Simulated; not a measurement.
# HgS (Fm-3m): a series of runs

One crystal, HgS, is run at these levels: PBEsol; tasks: phonons, elastic constants.

Program: an electronic-structure code. These are calculated values, not measurements. Logs are shortened: lines on timing, memory, paths and dates and some standing lists are left out, and cuts for length are marked.

## Step 1: The structure

The structure is cubic, space group Fm-3m (No. 225). Conventional cell: a = 5.582 Å, b = 5.582 Å, c = 5.582 Å, α = 90.00°, β = 90.00°, γ = 90.00°. Hg (site symmetry m-3m) has 6 S at 2.79 Å as nearest neighbours. Around S (site symmetry m-3m) lie 6 Hg at 2.79 Å.

Measurements of this composition are mostly on another form, of space group No. 152.

## Step 2: Phonons, PBEsol

The input, input.yaml:

```yaml
crystal:
  lattice:
    - [0.0, 2.790765, 2.790765]
    - [2.790765, 0.0, 2.790765]
    - [2.790765, 2.790765, 0.0]
  atoms:
    - { symbol: Hg, position: [0.0, 0.0, 0.0] }
    - { symbol: S, position: [0.5, 0.5, 0.5] }
hamiltonian:
  xc: pbesol
  pseudopotentials: { kind: paw }
kpoints:
  mp_grid: { grid: [6, 6, 6] }
scf:
  occupations: { method: fermi_dirac, width: 0.05 }
phonons:
  method: dfpt
  qmesh: [2, 2, 2]
  temperatures: { t_max: 1000, t_step: 100 }
  qpath:
    path:
      - [[0.0, 0.0, 0.0], [0.5, 0.0, 0.5], [0.5, 0.25, 0.75], [0.375, 0.375, 0.75], [0.0, 0.0, 0.0], [0.5, 0.5, 0.5], [0.625, 0.25, 0.625], [0.5, 0.25, 0.75], [0.5, 0.5, 0.5], [0.375, 0.375, 0.75]]
      - [[0.625, 0.25, 0.625], [0.5, 0.0, 0.5]]
    npoints: 8
```

Potentials or basis: built-in PAW.

Started as:

```
> dft run input.yaml --threads 2 --pin off --max-ram 5632MiB --backend cpu --events-out ev --progress --plain --runs-dir out
```

The program printed:

```text
Warning: RAYON_NUM_THREADS=2 ignored (pool sized by the plan → 2); use --threads N
Engine: dft, x86_64-unknown-linux-gnu
Pseudopotentials: kind: paw
Pseudopotential: Hg, paw, valence charge 20, recommended cutoff 420 eV (normal), Hg.paw
Pseudopotential: S, paw, valence charge 6, recommended cutoff 420 eV (normal), S.paw
Functional definition: PBEsol
  exchange = pbesol_x
  correlation = pbesol_c
Crystal: 2 atoms, lattice volume = 43.471 Å³
Basis set: ecut = 420 eV, 869 PW (Γ), exchange–correlation on 54×54×54 points (8 copies of the dense FFT grid, shifted against one another)
Bands: 17, of which v1, the nominal top of the filled ones, is band 13 counted from 1 (12 counted from 0)
Symmetry: 48 space group operations
k-points: 16 of 216
Non-local potential: Hg, projectors of the file, l = 0: 3, l = 1: 2, l = 2: 2, l = 3: 1
Non-local potential: S, projectors of the file, l = 0: 2, l = 1: 2, l = 2: 2
PAW form: soft (Blöchl's): semilocal exchange-correlation on the pseudo side does not see the compensation charge
PAW frozen core: Hg, regenerated for the run's functional, and the local potential with it (the file was generated under x = pbe(κ = 0.804, μ = 0.2195149727645171), c = pbe(β = 0.06672455060314922))
PAW frozen core: S, regenerated for the run's functional, and the local potential with it (the file was generated under x = pbe(κ = 0.804, μ = 0.2195149727645171), c = pbe(β = 0.06672455060314922))
PAW one-centre angular grid: Hg, 590 points (default); XC on 64 Gauss nodes
PAW one-centre angular grid: S, 110 points (default); XC on 64 Gauss nodes
Initial density: superposition of atomic densities (neutral atoms: chi_scale 0, normalization atom), corrected by the library's trained network
Initial wavefunctions: pseudopotential atomic-orbital guess
Functional: x = pbesol(κ = 0.804, μ = 0.12345679012345678), c = pbesol(β = 0.046)
SCF iter   1: F=—  HF=-14552.971222 eV  |F-HF|=—  |Δ(HF+E_count)|=         —  Δρ=5.83e-3  dr2=2.12e-2  ethr=1.77e-3  ⟨swp⟩=5.0  Hψ=1298  notcnv=0
preconditioner: auto → Kerker (q_TF=auto, 2.504 Å⁻¹)  [metal: Δε(μ)=0.037 eV  Ē_g=11.138 eV  σ=0.050 eV  W_gap=0.18  n_scr=14 (ndim 8)  ℏωp=23.9 eV  f_vac=0.009  D(μ)=2.50/eV (n_scr^D=26)]
SCF iter   2: F=—  HF=-14552.967168 eV  |F-HF|=—  |Δ(HF+E_count)|=   4.05e-3  Δρ=2.55e-3  dr2=4.32e-3  ethr=8.15e-5  ⟨swp⟩=1.0  Hψ=400  notcnv=0
SCF iter   3: F=—  HF=-14552.966204 eV  |F-HF|=—  |Δ(HF+E_count)|=   9.65e-4  Δρ=5.97e-4  dr2=1.77e-4  ethr=1.66e-5  ⟨swp⟩=2.1  Hψ=334  notcnv=0
SCF iter   4: F=—  HF=-14552.966253 eV  |F-HF|=—  |Δ(HF+E_count)|=   4.91e-5  Δρ=1.54e-4  dr2=1.11e-5  ethr=6.82e-7  ⟨swp⟩=2.5  Hψ=399  notcnv=0
SCF iter   5: F=—  HF=-14552.966255 eV  |F-HF|=—  |Δ(HF+E_count)|=   2.81e-6  Δρ=4.48e-5  dr2=9.67e-7  ethr=4.28e-8  ⟨swp⟩=2.1  Hψ=406  notcnv=0
SCF iter   6: F=—  HF=-14552.966253 eV  |F-HF|=—  |Δ(HF+E_count)|=   2.07e-6  Δρ=1.32e-5  dr2=6.18e-8  ethr=3.72e-9  ⟨swp⟩=2.1  Hψ=388  notcnv=0
SCF iter   7: F=—  HF=-14552.966253 eV  |F-HF|=—  |Δ(HF+E_count)|=   1.03e-7  Δρ=2.13e-6  dr2=1.22e-9  ethr=2.38e-10  ⟨swp⟩=2.0  Hψ=407  notcnv=0
SCF iter   8: F=—  HF=-14552.966253 eV  |F-HF|=—  |Δ(HF+E_count)|=   1.86e-9  Δρ=3.55e-7  dr2=3.39e-11  ethr=4.71e-12  ⟨swp⟩=2.0  Hψ=415  notcnv=0
SCF iter   9: F=-14552.966253 eV  HF=-14552.966253 eV  |F-HF|=5.46e-12  |Δ(HF+E_count)|=  2.00e-11  Δρ=7.20e-8  dr2=1.54e-12  ethr=1.00e-12  ⟨swp⟩=5.0  Hψ=1092  notcnv=0
SCF 1 converged in 9 iterations: F = -14552.966253 eV  dr2 = 1.54e-12
Initial density: read from a saved state, or passed on in memory by an earlier SCF of this step, an earlier step, the calling program or the single point that the run made first
iter 1 solved again at ethr=5.18e-8 eV; its pass at ethr=3.10e-3 eV (dr2=1.35e-5 eV) is discarded
SCF iter   1: F=—  HF=-14552.966252 eV  |F-HF|=—  |Δ(HF+E_count)|=         —  Δρ=4.67e-7  dr2=3.34e-11  ethr=5.18e-8  ⟨swp⟩=3.0  Hψ=2027  notcnv=0
eigensolver tolerance schedule: the retry pair's looser diagonalisation over-reported the residual by 404043.87 of it (diagonalisation noise at an unbounded share of the residual, at the tolerance the schedule requests for it); recorded, not acted on — ethr = c·dr2/N_el stays at c = 1.0e-1
preconditioner: auto → Kerker (q_TF=auto, 2.504 Å⁻¹)  [metal: Δε(μ)=0.092 eV  Ē_g=11.149 eV  σ=0.050 eV  W_gap=0.43  n_scr=14 (ndim 8)  ℏωp=23.9 eV  f_vac=0.007  D(μ)=2.16/eV (n_scr^D=14)]
SCF iter   2: F=—  HF=-14552.966253 eV  |F-HF|=—  |Δ(HF+E_count)|=   1.03e-6  Δρ=2.20e-7  dr2=8.44e-12  ethr=1.00e-12  ⟨swp⟩=3.1  Hψ=1245  notcnv=0
SCF iter   3: F=-14552.966253 eV  HF=-14552.966253 eV  |F-HF|=5.46e-12  |Δ(HF+E_count)|=  1.82e-12  Δρ=1.47e-7  dr2=3.44e-12  ethr=1.00e-12  ⟨swp⟩=1.0  Hψ=608  notcnv=0
SCF 2 converged in 3 iterations: F = -14552.966253 eV  dr2 = 3.44e-12
phonons: the bands overlap, so this run is a metal and interpolates without the dipole-dipole term. If the crystal is really an insulator or semiconductor, its LO-TO splitting is missing
NSCF: frozen V_eff on 16 k-points
NSCF: frozen V_eff on 30 k-points
DFPT response loops at q = (0, 0, 0) (fractional): preconditioner auto → Kerker (q_TF=auto, 2.504 Å⁻¹) (partly filled bands, converged f_vac=0.007); β = 1.00, the filter's whole step (`scf.mixing.beta` (0.50) is not read by the response loops under this deck's `scf.mixing.preconditioner`; to damp them name `kerker` or `kerker_dos`, under which they read `scf.mixing.beta`, and type it under 1.00, their step now; both keys bind the ground state too); Broyden in place of MSR1
NSCF: frozen V_eff on 136 k-points
DFPT response loops at q = (0, 0, -0.5) (fractional): mixed as the last ones told, above
NSCF: frozen V_eff on 92 k-points
DFPT response loops at q = (0, -0.5, -0.5) (fractional): mixed as the last ones told, above
SCF converged after 9 iterations
Free energy (F): -14552.966253 eV
Harris-Foulkes:  -14552.966253 eV  (|F-HF|=5.46e-12)
Internal energy: -14552.949860 eV  (E = F + TS)
E sigma→0 (E₀):  -14552.958057 eV
Entropy (-TS):   -0.016393 eV (-8.197 meV/atom)
Fermi energy:    10.199228 eV
--- Per-component energies (eV) ---
  E_band       = -441.342756
  E_kinetic    = 706.713443
  E_local      = -3045.470849  (includes V_loc(G=0)·N_el)
  E_nonlocal   = 106.491992
  E_hartree    = 1292.688500
  E_xc         = -313.160966
  E_vxc        = -346.590251  (∫ρ·V_xc dr)
  E_paw        = -10384.654493  (= ΣΔE_a)
  E_vpaw       = -447.865058  (= ΣTr[D̂ρ^β])
  E_aug_tail   = 0.000898  (compensation charges beyond the density's cutoff)
  E_ewald      = -2915.948986
  E_core_change = 0.390601  (= ΣΔE_core)
  E_smearing   = -0.016393  (= −TS)
  E_closure    = 0.000000  (closes the sum)
  Σ components = -14552.966253   (vs F -14552.966253, Δ=0.00e0)
--- Band table (eV; the first three rows and the last of 16) ---
  k-point 0: bands = ["-104.0234", "-52.4324", "-52.4324", "-52.4324", "-3.0103", "3.9565", "3.9565", "3.9565", "3.9588", "3.9588", "8.9113", "8.9113", "8.9113", "9.1660", "19.5841", "19.5841", "19.5841"]
  k-point 1: bands = ["-104.0234", "-52.4328", "-52.4325", "-52.4325", "-2.7763", "3.7979", "3.7979", "3.8776", "4.0357", "4.0357", "6.9081", "9.2320", "9.2320", "11.2805", "17.2662", "18.4011", "18.4011"]
  k-point 2: bands = ["-104.0234", "-52.4337", "-52.4326", "-52.4326", "-2.2178", "3.4561", "3.5153", "3.5153", "4.1998", "4.1998", "5.5811", "9.8975", "9.8975", "12.8765", "15.2646", "16.4440", "16.4440"]
  k-point 15: bands = ["-104.0234", "-52.4338", "-52.4333", "-52.4331", "-1.9561", "3.7334", "3.7746", "4.0687", "4.3923", "4.8107", "6.3946", "6.6060", "7.3045", "11.2510", "16.9001", "17.4927", "18.0448"]
--- Phonons (Γ-DFPT): 2 representative perturbations + reference (Σ response iterations 6) ---
  ASR residual: 3.938e-5 → 0.000e0 eV/Å²; symmetrization residual: 2.474e-6 eV/Å²
  ASR residual per site (eV/Å²): 3.94e-5 1.87e-5
  Γ frequencies (cm⁻¹): 0.00 0.00 0.00 101.07 101.07 101.07
--- Phonons (arbitrary-q DFPT): 3 irreducible q on the 2×2×2 mesh ---
  q = [0.0000, 0.0000, 0.0000] (star 1, of the zone-centre solve; hermiticity 4.77e-6, symmetrization 6.35e-12): -0.00 0.00 0.00 101.07 101.07 101.07
  q = [0.0000, 0.0000, -0.5000] (star 4, 2 solved perturbations on 68 of 216 k-point pairs; hermiticity 1.18e-13, symmetrization 6.33e-12): -207.90 -207.90 56.51 56.51 96.64 195.32
  q = [0.0000, -0.5000, -0.5000] (star 3, 4 solved perturbations in 152 linear systems a pass and spin channel, the states on 46 of 216 k-point pairs; hermiticity 2.90e-6, symmetrization 1.78e-12): 41.22 41.22 56.17 147.33 147.33 213.69
  sum rule: each row above includes the acoustic sum rule's correction from the zone centre's row sums; it moved no ω² by more than (0.40 cm⁻¹)²
  mesh force constants: q→R imaginary residual 2.03e-17; ASR residual 3.938e-5 → 0.000e0 eV/Å²; symmetrization residual 1.332e-15 eV/Å²
  interpolated dispersion: 82 rows × 6 modes
  density of states and harmonic sums: on the 20×20×20 q-mesh, interpolated from the force constants of a 2×2×2 supercell (no non-analytic term)
  largest difference from the sums on the solved wave vectors: F 2.24e-2 eV, S 2.55e-5 and C_V 1.07e-5 eV/K
  zero-point energy: 0.025036 eV/cell   skipped modes (ω ≤ 0): 379, of them read as no rigid motion or as one in doubt: 376 (1.502e0 modes/cell left out, lowest -207.90 cm⁻¹)   left out of the sums: 2.50e-1 of the cell's modes: C_V's classical limit lies that fraction below 3 k_B per atom; for a crystal, a wire or a layer, F and S can be off by more, and a phonons.interpolated_qmesh denser along its periods is the remedy for the sampling
```

Run time: 13 s. Hardware: 2 threads of Intel Xeon Platinum 8488C (Sapphire Rapids), shared host; peak memory 0.57 GiB.

Results:

```yaml
Free_energy: -14552.9663 eV
Band_gap_on_the_k_mesh: none (metal or under the smearing width)
Highest_phonon_frequency: 214 cm⁻¹
Most_unstable_mode: 208i cm⁻¹
```

Phonon frequencies in cm⁻¹ (negative: imaginary):
| q point | frequencies |
| --- | --- |
| (0.000, 0.000, 0.000) | 0 0 0 101 101 101 |
| (0.000, 0.000, -0.500) | -208 -208 57 57 97 195 |
| (0.000, -0.500, -0.500) | 41 41 56 147 147 214 |

Caveat: some modes are imaginary; the q mesh is small, so phonon branches between its points and thermal values are rough; the PAW data sets come from PBE, with cores solved anew for the run's functional, which leaves a small shift of forces and pressure.

## Step 3: Elastic constants, PBEsol

The input, input.yaml:

```yaml
crystal:
  lattice:
    - [0.0, 2.790765, 2.790765]
    - [2.790765, 0.0, 2.790765]
    - [2.790765, 2.790765, 0.0]
  atoms:
    - { symbol: Hg, position: [0.0, 0.0, 0.0] }
    - { symbol: S, position: [0.5, 0.5, 0.5] }
hamiltonian:
  xc: pbesol
  pseudopotentials: { kind: paw }
kpoints:
  mp_grid: { grid: [6, 6, 6] }
scf:
  occupations: { method: fermi_dirac, width: 0.05 }
output:
  forces: true
  stress: true
elastic:
  mode: relaxed_ion
  stencil: two_point
```

Potentials or basis: built-in PAW.

Started as:

```
> dft run input.yaml --threads 2 --pin off --max-ram 5632MiB --backend cpu --events-out ev --progress --plain --runs-dir out
```

Run time: 3 s. Hardware: 2 threads of Intel Xeon Platinum 8488C (Sapphire Rapids), shared host; peak memory 0.4 GiB.

Results (log left out):

* Free energy: -14552.9663 eV
* Pressure: -4.6 GPa
* Band gap on the k mesh: none (metal or under the smearing width)
* Elastic constants C11, C12, C44: 26, 71, 22 GPa
* Voigt bulk modulus: 56 GPa

Levels at points of the mesh, in eV from the Fermi level:
```
             k point  band 9  band 10  band 11  band 12  band 13  band 14  band 15  band 16  band 17
  (0.00, 0.00, 0.00)   -6.24    -6.24    -1.29    -1.29    -1.29    -1.03     9.38     9.38     9.38
 (0.00, 0.00, -0.50)   -5.91    -5.91    -4.92     0.07     0.07     2.95     4.63     5.43     5.43
(0.00, -0.50, -0.50)   -5.81    -5.23    -4.44    -2.53    -2.53    -1.78     6.48     8.78    10.35
```

Elastic tensor in Voigt notation (GPa, in the Cartesian axes of the cell as first typed):
```
26 71 71  0  0  0
71 26 71  0  0  0
71 71 26  0  0  0
 0  0  0 22  0  0
 0  0  0  0 22  0
 0  0  0  0  0 22
```

Caveat: the cell is more than 3 GPa from zero pressure, which shifts response properties; the elastic tensor has a negative eigenvalue, so either the cell is unstable as it stands or the mesh is too thin; the PAW data sets come from PBE, with cores solved anew for the run's functional, which leaves a small shift of forces and pressure. The run has no spin-orbit coupling, so splittings on Hg are missing.
